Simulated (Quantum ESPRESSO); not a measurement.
Runs of Quantum ESPRESSO 7.5 on NbB2. It takes space group P6/mmm (No. 191, hexagonal). The conventional cell has a = 3.086 Å, b = 3.086 Å, c = 3.306 Å, α = 90.00°, β = 90.00°, γ = 120.00°. Nb (site symmetry 6/mmm) has 12 B at 2.43 Å as nearest neighbours. B (site symmetry -6m2) has 3 B at 1.78 Å as nearest neighbours. 

```tsv
U	gap on the mesh (eV)	pressure (GPa)
Nb d U = 6.0 eV	none	8.8
Nb d U = 2.0 eV	none	(a)
Nb d U = 4.0 eV	none	8.0
Nb d U = 8.0 eV	none	(b)
Nb d U = 0.0001 eV	none	6.7
```

Alike in all rows: task Hubbard U by linear response; level PBE+U; potentials or basis PseudoDojo 0.4.1 SR PBE standard; no spin polarisation; cell as given; k mesh 8 × 8 × 6; cutoff (eV) 1116; smearing cold 0.2 eV.

Problem. Fill in the values left out.

Solution. (a) 7.3; (b) 10.0.

Caveats: U without spin polarisation on a metal has little footing; the U is typed as a test and isn't derived for this compound.

A k mesh can miss the band edges, and the runs leave out spin-orbit coupling on Nb.

A gap of «none» marks a metal or a gap under the smearing width.

Timing: 5 timed runs behind this (inputs of 3 atoms) needed 2 min of wall time each, on 4 MPI ranks of Arm Neoverse V2. The hosts were shared with other jobs, which can slow a run.
